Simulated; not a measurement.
# AlP: a single-point run

The task is a single-point run on AlP. The structure is shown as the input types it.

The COD entry's cell or inner coordinates are ideal or old and differ from later refinements, so a difference from it is no clean test against experiment.

Program: an electronic-structure code. Level of theory: density functional or hybrid calculation with the settings of its input, plane waves (as first typed). These are calculated values, not measurements.

1 further run of the same task is left out (for a known fault of the program).

**1. The starting structure**

The structure is cubic, space group F-43m (No. 216). The conventional cell has a = 5.479 Å, b = 5.479 Å, c = 5.479 Å, α = 90.00°, β = 90.00°, γ = 90.00°. Al (site symmetry -43m) is surrounded by 4 P at 2.37 Å. P (site symmetry -43m) has 4 Al at 2.37 Å as nearest neighbours.

Structure file:

```xyz
2
Lattice="0.0000 2.7393 2.7393 2.7393 0.0000 2.7393 2.7393 2.7393 0.0000" Properties=species:S:1:pos:R:3 pbc="T T T"
Al    0.0000    0.0000    0.0000
P     1.3696    1.3696    1.3696
```

**2. The calculation**

Contents of input.yaml:

```yaml
crystal:
  lattice:
    - [0.0, 2.7392607939, 2.7392607939]
    - [2.7392607939, 0.0, 2.7392607939]
    - [2.7392607939, 2.7392607939, 0.0]
  atoms:
    - { symbol: Al, position: [0.0, 0.0, 0.0] }
    - { symbol: P, position: [0.25, 0.25, 0.25] }
kpoints:
  mp_grid: { grid: [4, 4, 4] }
hamiltonian:
  xc: hse06
scf:
  occupations: { method: fixed }
  n_extra_bands: 4
  exx: { max_outer_iter: 2 }
output:
  forces: true
  stress: true
  eigenvalues: true
```

Started as:

```
$ dft run input.yaml --threads 4 --pin off --max-ram 3686MiB --backend cpu --events-out ev --progress --plain --runs-dir out
```

**Question.** How will this run end, and is anything wrong with its input?

The program finished normally, with warnings (stress exchange threshold loose, stress scf threshold loose). Its log warns: «output.stress: scf.convergence.dr2_threshold = 1e-7 eV (the SCF's general default) is looser than the 2e-10 eV advised for a printed stress (1e-10 eV for each atom of the ...»

Look at the input: scf.exx.max_outer_iter is 2. The risk: too low a cap on iterations. It still converged here, which does not make the setting sound.

The test: delete scf.exx.max_outer_iter (the default then holds).

Of two timed runs behind this (inputs of 2 atoms), the shorter took 8.1 s of wall time and the longer 9.2 s, on 4 threads (processor not recorded). For example: HSE06 single point, 8.1 s. The program was a development build.
